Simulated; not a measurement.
# SiO2 (Cristobalite) (P4_12_12): settings compared

The runs below take SiO2 (Cristobalite) through relaxation of cell and atoms, single point, with PBEsol+D3(BJ), PBE.

Program: an electronic-structure code. These are calculated values, not measurements. Logs are shortened: lines on timing, memory, paths and dates and some standing lists are left out, and cuts for length are marked.

### 1 Starting point

It takes space group P4_12_12 (No. 92, tetragonal). Conventional cell: a = 4.982 Å, b = 4.982 Å, c = 6.963 Å, α = 90.00°, β = 90.00°, γ = 90.00°. Si (site symmetry 2) is surrounded by 4 O at 1.60 to 1.61 Å. Around O (site symmetry 1) lie 2 Si at 1.60 to 1.61 Å.

### 2 Relaxation of cell and atoms, PBEsol+D3(BJ)

input.yaml

```yaml
crystal:
  lattice:
    - [4.982, 0.0, 0.0]
    - [0.0, 4.982, 0.0]
    - [0.0, 0.0, 6.963]
  atoms:
    - { symbol: Si, position: [0.79897, 0.20103, 0.75] }
    - { symbol: Si, position: [0.70103, 0.70103, 0.5] }
    - { symbol: Si, position: [0.20103, 0.79897, 0.25] }
    - { symbol: Si, position: [0.29897, 0.29897, 0.0] }
    - { symbol: O, position: [0.10347, 0.23989, 0.82187] }
    - { symbol: O, position: [0.26011, 0.60347, 0.07187] }
    - { symbol: O, position: [0.89653, 0.76011, 0.32187] }
    - { symbol: O, position: [0.73989, 0.39653, 0.57187] }
    - { symbol: O, position: [0.60347, 0.26011, 0.92813] }
    - { symbol: O, position: [0.76011, 0.89653, 0.67813] }
    - { symbol: O, position: [0.39653, 0.73989, 0.42813] }
    - { symbol: O, position: [0.23989, 0.10347, 0.17813] }
hamiltonian:
  xc: pbesol
  pseudopotentials: { kind: paw }
  dispersion: d3bj
kpoints:
  mp_grid: { grid: [6, 6, 4] }
scf:
  occupations: { method: fermi_dirac, width: 0.05 }
output:
  forces: true
  stress: true
  eigenvalues: true
relax:
  f_tol: 0.01
  max_steps: 40
  cell: { stress_tol: 0.05 }
```

Potentials or basis: built-in PAW.

On the command line:

```sh
> dft run input.yaml --threads 4 --pin off --max-ram 11264MiB --backend cpu --events-out ev --progress --plain --runs-dir out
```

What it wrote:

```text
Warning: RAYON_NUM_THREADS=4 ignored (pool sized by the plan → 4); use --threads N
Engine: dft, aarch64-unknown-linux-gnu
Pseudopotentials: kind: paw
Pseudopotential: Si, paw, valence charge 4, recommended cutoff 420 eV (normal), Si.paw
Pseudopotential: O, paw, valence charge 6, recommended cutoff 420 eV (normal), O.paw
Functional definition: PBEsol
  exchange = pbesol_x
  correlation = pbesol_c
Crystal: 12 atoms, lattice volume = 172.824 Å³
Basis set: ecut = 420 eV, 3387 PW (Γ), exchange–correlation on 72×72×96 points (8 copies of the dense FFT grid, shifted against one another)
Bands: 44, of which v1, the nominal top of the filled ones, is band 32 counted from 1 (31 counted from 0)
Symmetry: 8 space group operations
Space group: P41212 (ITA 92), of the structure as read, at distance tolerance 5.6e-5 Å
k-points: 30 of 144 (time reversal used)
Non-local potential: Si, projectors of the file, l = 0: 2, l = 1: 2, l = 2: 2
Non-local potential: O, projectors of the file, l = 0: 2, l = 1: 2, l = 2: 1
PAW form: soft (Blöchl's): semilocal exchange-correlation on the pseudo side does not see the compensation charge
PAW frozen core: Si, regenerated for the run's functional, and the local potential with it (the file was generated under x = pbe(κ = 0.804, μ = 0.2195149727645171), c = pbe(β = 0.06672455060314922))
PAW frozen core: O, regenerated for the run's functional, and the local potential with it (the file was generated under x = pbe(κ = 0.804, μ = 0.2195149727645171), c = pbe(β = 0.06672455060314922))
PAW one-centre angular grid: Si, 110 points (default); XC on 64 Gauss nodes
PAW one-centre angular grid: O, 110 points (default); XC on 64 Gauss nodes
Initial density: superposition of atomic densities (neutral atoms: chi_scale 0, normalization atom), corrected by the library's trained network
Initial wavefunctions: pseudopotential atomic-orbital guess
Functional: x = pbesol(κ = 0.804, μ = 0.12345679012345678), c = pbesol(β = 0.046)
SCF iter   1: F=—  HF=-6987.619337 eV  |F-HF|=—  |Δ(HF+E_count)|=         —  Δρ=1.06e-2  dr2=1.45e-1  ethr=1.77e-3  ⟨swp⟩=7.0  Hψ=7021  notcnv=0  defer=42
preconditioner: auto → Resta (q_TF=auto, 2.312 Å⁻¹)  ε∞=2.9  [insulator: Δε(μ)=5.583 eV  Ē_g=16.611 eV  σ=0.050 eV  W_gap=1.00  n_scr=36 (ndim 8)  ℏωp=22.6 eV  f_vac=0.232  D(μ)=0.00/eV (n_scr^D=0)  ε∞_Penn≈2.9]
SCF iter   2: F=—  HF=-6987.579432 eV  |F-HF|=—  |Δ(HF+E_count)|=   3.99e-2  Δρ=1.45e-3  dr2=1.10e-3  ethr=2.27e-4  ⟨swp⟩=2.3  Hψ=2483  notcnv=0  defer=165
SCF iter   3: F=—  HF=-6987.579976 eV  |F-HF|=—  |Δ(HF+E_count)|=   5.44e-4  Δρ=6.01e-4  dr2=2.79e-4  ethr=1.72e-6  ⟨swp⟩=2.0  Hψ=1875  notcnv=0  defer=165
SCF iter   4: F=—  HF=-6987.580292 eV  |F-HF|=—  |Δ(HF+E_count)|=   3.16e-4  Δρ=7.33e-5  dr2=9.06e-6  ethr=4.37e-7  ⟨swp⟩=3.0  Hψ=2217  notcnv=0  defer=165
SCF iter   5: F=—  HF=-6987.580689 eV  |F-HF|=—  |Δ(HF+E_count)|=   3.97e-4  Δρ=1.01e-5  dr2=1.60e-7  ethr=1.42e-8  ⟨swp⟩=2.0  Hψ=1855  notcnv=0  defer=165
SCF iter   6: F=-6987.580689 eV  HF=-6987.580689 eV  |F-HF|=7.67e-9  |Δ(HF+E_count)|=   5.02e-7  Δρ=3.44e-6  dr2=1.59e-8  ethr=1.56e-10  ⟨swp⟩=12.2  Hψ=6682  notcnv=0
SCF 1 converged in 6 iterations: F = -6987.580689 eV  dr2 = 1.59e-8
relax step   1: F+E_penalty+E_count = -6987.58068936 eV  Δ(F+E_penalty+E_count) = +0.000e0 eV  max|allowed force component| = 2.963e-1 eV/Å  Δτ_max = 0.0000 Å  P = +2.773 GPa  Ω = 172.824 Å³  (6 SCF iters, dr2 threshold 1.00e-7 eV, accepted)
Crystal: 12 atoms, lattice volume = 173.639 Å³
Initial density: handed on by an earlier stage of this run
Initial wavefunctions: those handed on with the density
iter 1 solved again at ethr=6.60e-6 eV; its pass at ethr=3.10e-3 eV (dr2=4.22e-3 eV) is discarded
SCF iter   1: F=—  HF=-6987.599376 eV  |F-HF|=—  |Δ(HF+E_count)|=         —  Δρ=1.65e-3  dr2=3.96e-3  ethr=6.60e-6  ⟨swp⟩=3.2  Hψ=5547  notcnv=0
preconditioner: auto → Resta (q_TF=auto, 2.310 Å⁻¹)  ε∞=2.8  [insulator: Δε(μ)=5.655 eV  Ē_g=16.629 eV  σ=0.050 eV  W_gap=1.00  n_scr=36 (ndim 8)  ℏωp=22.5 eV  f_vac=0.231  D(μ)=0.00/eV (n_scr^D=0)  ε∞_Penn≈2.8]
SCF iter   2: F=—  HF=-6987.598065 eV  |F-HF|=—  |Δ(HF+E_count)|=   1.31e-3  Δρ=5.63e-4  dr2=5.52e-4  ethr=6.19e-6  ⟨swp⟩=2.0  Hψ=2040  notcnv=0
SCF iter   3: F=—  HF=-6987.598281 eV  |F-HF|=—  |Δ(HF+E_count)|=   2.17e-4  Δρ=2.11e-4  dr2=1.01e-4  ethr=8.62e-7  ⟨swp⟩=2.0  Hψ=2178  notcnv=0
SCF iter   4: F=—  HF=-6987.598259 eV  |F-HF|=—  |Δ(HF+E_count)|=   2.27e-5  Δρ=4.52e-5  dr2=5.20e-6  ethr=1.58e-7  ⟨swp⟩=2.9  Hψ=2253  notcnv=0
SCF iter   5: F=-6987.598264 eV  HF=-6987.598263 eV  |F-HF|=5.61e-7  |Δ(HF+E_count)|=   4.43e-6  Δρ=8.89e-6  dr2=1.90e-7  ethr=1.87e-9  ⟨swp⟩=8.5  Hψ=6698  notcnv=0
[... 112 lines left out ...]
SCF 12 converged in 4 iterations: F = -6987.654653 eV  dr2 = 2.66e-11
relax step  12: F+E_penalty+E_count = -6987.65465330 eV  Δ(F+E_penalty+E_count) = +1.406e-3 eV  max|allowed force component| = 3.598e-4 eV/Å  Δτ_max = 0.0000 Å  P = -0.009 GPa  Ω = 162.748 Å³  stress off target by 1.21e-2 GPa  SCF on the basis re-selected at this cell (its energy is not comparable with the rows above)  (4 SCF iters)
basis re-selected at this cell: Δ(F+E_penalty+E_count) = +1.406e-3 eV, ΔP = -0.005 GPa vs the last step (what re-selecting the basis moved, of the pressure what is left beyond the Pulay correction that the steps carried, after the strain that the cell walked since its last selection, with what the two solves' SCF thresholds leave and, on support functions, any second-order correction that the steps lacked; it is no measure of the basis error at this ecutwfc). This SCF's stress stands 1.21e-2 GPa from its target on what of the cell is left free (relax.cell.stress_tol is 5.00e-2 GPa) and its largest allowed force component is 3.60e-4 eV/Å (relax.f_tol is 1.00e-2 eV/Å): within both
SCF converged after 4 iterations
Free energy (F): -6987.654653 eV
Harris-Foulkes:  -6987.654653 eV  (|F-HF|=3.55e-11)
Internal energy: -6987.654653 eV  (E = F + TS)
E sigma→0 (E₀):  -6987.654653 eV
Fermi energy:    4.644350 eV
--- Per-component energies (eV) ---
  E_band       = -325.182660
  E_kinetic    = 1604.297449
  E_local      = -4223.100794  (includes V_loc(G=0)·N_el)
  E_nonlocal   = 484.417034
  E_hartree    = 1528.417142
  E_xc         = -806.546304
  E_vxc        = -941.716439  (∫ρ·V_xc dr)
  E_paw        = -3223.458069  (= ΣΔE_a)
  E_vpaw       = -305.934602  (= ΣTr[D̂ρ^β])
  E_aug_tail   = 0.020622  (compensation charges beyond the density's cutoff)
  E_ewald      = -2350.861613
  E_disp       = -1.248667  (pairwise vdW)
  E_core_change = 0.408546  (= ΣΔE_core)
  E_smearing   = -0.000000  (= −TS)
  E_closure    = -0.000000  (closes the sum)
  Σ components = -6987.654653   (vs F -6987.654653, Δ=0.00e0)
--- Forces (eV/Å), atoms counted from 1 ---
  atom   1  Si     0.00012132    -0.00012132    -0.00000000
  atom   2  Si    -0.00012132    -0.00012132     0.00000000
  atom   3  Si    -0.00012132     0.00012132    -0.00000000
  atom   4  Si     0.00012132     0.00012132     0.00000000
  atom   5  O      0.00035814    -0.00004139    -0.00035985
  atom   6  O      0.00004139     0.00035814    -0.00035985
  atom   7  O     -0.00035814     0.00004139    -0.00035985
  atom   8  O     -0.00004139    -0.00035814    -0.00035985
  atom   9  O      0.00035814     0.00004139     0.00035985
  atom  10  O      0.00004139    -0.00035814     0.00035985
  atom  11  O     -0.00035814    -0.00004139     0.00035985
  atom  12  O     -0.00004139     0.00035814     0.00035985
  max |Σ_I F_I| component: 1.47e-17 eV/Å
--- Stress (GPa, compression-positive) ---
       -0.007107       0.000000      -0.000000
        0.000000      -0.007107      -0.000000
       -0.000000      -0.000000      -0.012145
  P = ⅓ Tr σ = -0.0088 GPa (-0.088 kbar)
--- Band table (eV; the first three rows and the last of 30) ---
  k-point 0: bands = ["-17.5946", "-16.6547", "-16.6547", "-15.4829", "-15.4102", "-15.4098", "-15.4081", "-15.4081", "-7.5002", "-5.4377", "-5.4377", "-3.9876", "-3.8123", "-3.8123", "-3.3045", "-3.1120", "-1.3038", "-1.2441", "-1.2441", "-0.5978", "-0.3875", "-0.1081", "0.1236", "0.1524", "0.1524", "0.3333", "0.5118", "0.5118", "1.0563", "1.3669", "1.3669", "1.7815", "7.4391", "10.5160", "10.5160", "11.1338", "11.1338", "11.2625", "12.0376", "12.5118", "13.0207", "13.0207", "13.4090", "13.6194"]
  k-point 1: bands = ["-17.5276", "-17.0319", "-16.2464", "-15.5869", "-15.4108", "-15.4105", "-15.4088", "-15.4059", "-7.3264", "-6.1762", "-4.7743", "-4.0635", "-3.8055", "-3.6792", "-3.4246", "-3.2117", "-1.2228", "-1.1998", "-1.1179", "-0.5695", "-0.3368", "-0.0894", "-0.0397", "0.0147", "0.1154", "0.2166", "0.4815", "0.9158", "1.0873", "1.1344", "1.3710", "1.6720", "7.8195", "9.9344", "10.6087", "11.1009", "11.2363", "11.7037", "11.7654", "12.8181", "12.8423", "12.9191", "13.1087", "13.3402"]
  k-point 2: bands = ["-17.3335", "-17.3335", "-15.8658", "-15.8658", "-15.4115", "-15.4115", "-15.4064", "-15.4064", "-6.8494", "-6.8494", "-4.3085", "-4.3085", "-3.6517", "-3.6517", "-3.4477", "-3.4477", "-1.1478", "-1.1478", "-0.7883", "-0.7883", "-0.2232", "-0.2232", "-0.0032", "-0.0032", "0.0199", "0.0199", "0.7760", "0.7760", "1.1586", "1.1586", "1.4039", "1.4039", "8.7782", "8.7782", "10.9451", "10.9451", "11.5593", "11.5593", "12.3778", "12.3778", "12.5886", "12.5886", "13.2814", "13.2814"]
  k-point 29: bands = ["-16.6050", "-16.6050", "-16.6050", "-16.6050", "-15.5063", "-15.5063", "-15.5063", "-15.5063", "-5.5055", "-5.5055", "-5.5055", "-5.5055", "-3.1227", "-3.1227", "-3.1227", "-3.1227", "-1.2378", "-1.2378", "-1.2378", "-1.2378", "-0.4920", "-0.4920", "-0.4920", "-0.4920", "0.4575", "0.4575", "0.4575", "0.4575", "1.2373", "1.2373", "1.2373", "1.2373", "10.8972", "10.8972", "10.8972", "10.8972", "11.5367", "11.5367", "11.5367", "11.5367", "12.0509", "12.0509", "12.0509", "12.0509"]
--- Relaxed structure (9 steps of the walk, 9 accepted, 3 SCFs on fresh bases) ---
  F+E_penalty+E_count = -6987.65465330 eV   max|allowed force component| = 3.598e-4 eV/Å   (the final SCF, on the basis selected at the relaxed cell)
  cell:  # Å, volume = 162.7479 Å³
    - [4.904409444477764, 2.745342032770468e-34, 6.062723884555074e-18]
    - [1.022774482796841e-34, 4.904409444477764, -1.550018630658175e-33]
    - [8.473453715005415e-18, -2.1663528089367207e-33, 6.7661546584814936]
  atoms:
    - { symbol: Si, position: [0.8114402056070293, 0.18855979439297046, 0.75] }
    - { symbol: Si, position: [0.6885597943929704, 0.6885597943929704, 0.49999999999999994] }
    - { symbol: Si, position: [0.18855979439297046, 0.8114402056070293, 0.24999999999999997] }
    - { symbol: Si, position: [0.31144020560702945, 0.31144020560702945, -2.1780168572808514e-19] }
    - { symbol: O, position: [0.12831349525911845, 0.2340008078064976, 0.8087219240149773] }
    - { symbol: O, position: [0.2659991921935023, 0.6283134952591182, 0.05872192401497761] }
    - { symbol: O, position: [0.8716865047408815, 0.7659991921935023, 0.30872192401497756] }
    - { symbol: O, position: [0.7340008078064976, 0.37168650474088155, 0.5587219240149776] }
    - { symbol: O, position: [0.6283134952591182, 0.2659991921935023, 0.9412780759850226] }
    - { symbol: O, position: [0.7659991921935023, 0.8716865047408815, 0.6912780759850226] }
    - { symbol: O, position: [0.37168650474088155, 0.7340008078064976, 0.4412780759850224] }
    - { symbol: O, position: [0.2340008078064976, 0.12831349525911845, 0.19127807598502236] }
```

Run time: 83 s. Hardware: 4 threads of Arm Neoverse V1, shared host; peak memory 0.6 GiB.

Results:

- Free energy: -6987.6547 eV
- Relaxed volume: 13.56 Å³/atom
- Relaxed cell: a = 4.904 Å, b = 4.904 Å, c = 6.766 Å, α = 90.00°, β = 90.00°, γ = 90.00°
- Space group after relaxing (to 0.05 Å): P4_12_12 (No. 92)
- Energy gained by relaxing: 6.2 meV/atom
- Ionic steps: 12
- Pressure after relaxing: 0.0 GPa
- Band gap on the k mesh: 5.66 eV, direct

The path:
```
step  energy change (eV)  largest force (eV/Å)  volume (Å³)
   1              0.0000                0.3048       172.82
   2             -0.0176                0.2138       173.64
   3             -0.0324                0.0657       174.08
   4             -0.0449                0.0579       172.76
   5             -0.0893                0.0090       166.28
   6             -0.0928                0.0036       165.44
   7             -0.0719                0.0036       165.44
   8             -0.0821                0.0224       163.14
   9             -0.0821                0.0013       163.14
  10             -0.0738                0.0013       163.14
  11             -0.0754                0.0005       162.75
  12             -0.0740                0.0005       162.75
```

Final structure:
```xyz
12
Lattice="4.9044 0.0000 0.0000 0.0000 4.9044 0.0000 0.0000 0.0000 6.7662" Properties=species:S:1:pos:R:3 pbc="T T T"
Si    3.9796    0.9248    5.0746
Si    3.3770    3.3770    3.3831
Si    0.9248    3.9796    1.6915
Si    1.5274    1.5274    0.0000
O     0.6293    1.1476    5.4719
O     1.3046    3.0815    0.3973
O     4.2751    3.7568    2.0889
O     3.5998    1.8229    3.7804
O     3.0815    1.3046    6.3688
O     3.7568    4.2751    4.6773
O     1.8229    3.5998    2.9858
O     1.1476    0.6293    1.2942
```

Levels at points of the mesh, in eV from the valence-band top:
| k point | band 29 | band 30 | band 31 | band 32 | band 33 | band 34 | band 35 | band 36 |
| --- | --- | --- | --- | --- | --- | --- | --- | --- |
| (0.00, 0.00, 0.00) | -0.73 | -0.41 | -0.41 | 0.00 | 5.66 | 8.73 | 8.73 | 9.35 |
| (0.00, 0.00, -0.50) | -0.62 | -0.62 | -0.38 | -0.38 | 7.00 | 7.00 | 9.16 | 9.16 |
| (0.00, -0.50, 0.00) | -0.70 | -0.70 | -0.51 | -0.51 | 7.76 | 7.76 | 9.17 | 9.17 |
| (0.00, -0.50, -0.50) | -0.91 | -0.91 | -0.22 | -0.22 | 8.06 | 8.06 | 9.14 | 9.14 |
| (-0.50, -0.50, 0.00) | -0.58 | -0.58 | -0.51 | -0.51 | 8.67 | 8.67 | 8.68 | 8.68 |
| (-0.50, -0.50, -0.50) | -0.54 | -0.54 | -0.54 | -0.54 | 9.12 | 9.12 | 9.12 | 9.12 |

Caveat: the plane-wave basis is chosen anew once the cell has moved, so the energies of steps on either side of that aren't comparable; the pressure holds a Pulay correction of +0.6 GPa for the finite cutoff; the PAW data sets come from PBE, with cores solved anew for the run's functional, which leaves a small shift of forces and pressure.

### 3 Single point, PBE

Changes to input.yaml since step 2:

```diff
@@ -19,5 +19,4 @@
 hamiltonian:
-  xc: pbesol
+  xc: pbe
   pseudopotentials: { kind: paw }
-  dispersion: d3bj
 kpoints:
@@ -26,2 +25,4 @@
   occupations: { method: fermi_dirac, width: 0.05 }
+basis:
+  ecutwfc: "250 eV"
 output:
@@ -30,5 +31 @@
   eigenvalues: true
-relax:
-  f_tol: 0.01
-  max_steps: 40
-  cell: { stress_tol: 0.05 }
```

Potentials or basis: built-in PAW.

On the command line:

```sh
> dft run input.yaml --threads 4 --pin off --max-ram 11264MiB --backend cpu --events-out ev --progress --plain --runs-dir out
```

Wall time 2.8 s (4 threads of Arm Neoverse V1, shared host); peak memory 0.36 GiB.

The run converged. Its results:

```yaml
Free_energy: -7081.0885 eV
Pressure: 8.7 GPa
Largest_force: 0.602 eV/Å
Band_gap_on_the_k_mesh: 5.53 eV, direct
```

Forces on the atoms (eV/Å):
```
Si   0.077 -0.077  0.000
Si  -0.077 -0.077  0.000
Si  -0.077  0.077  0.000
Si   0.077  0.077  0.000
O    0.221 -0.105 -0.550
O    0.105  0.221 -0.550
O   -0.221  0.105 -0.550
O   -0.105 -0.221 -0.550
O    0.221  0.105  0.550
O    0.105 -0.221  0.550
O   -0.221 -0.105  0.550
O   -0.105  0.221  0.550
```

Stress tensor (GPa, compression positive):
```
8.52 0.00 0.00
0.00 8.52 0.00
0.00 0.00 9.11
```

Levels at points of the mesh, in eV from the valence-band top:
```
              k point  band 29  band 30  band 31  band 32  band 33  band 34  band 35  band 36
   (0.00, 0.00, 0.00)    -0.71    -0.33    -0.33     0.00     5.53     8.78     8.78     9.21
  (0.00, 0.00, -0.50)    -0.59    -0.59    -0.48    -0.48     6.80     6.80     9.45     9.45
  (0.00, -0.50, 0.00)    -0.70    -0.70    -0.55    -0.55     7.63     7.63     9.24     9.24
 (0.00, -0.50, -0.50)    -1.02    -1.02    -0.25    -0.25     7.95     7.95     8.85     8.85
 (-0.50, -0.50, 0.00)    -0.69    -0.69    -0.62    -0.62     8.65     8.65     8.77     8.77
(-0.50, -0.50, -0.50)    -0.63    -0.63    -0.63    -0.63     9.18     9.18     9.18     9.18
```

Caveat: the pressure holds a Pulay correction of +63.7 GPa for the finite cutoff; the cell was measured hot, at 340 K; the cutoff lies under the one recommended for these potentials.
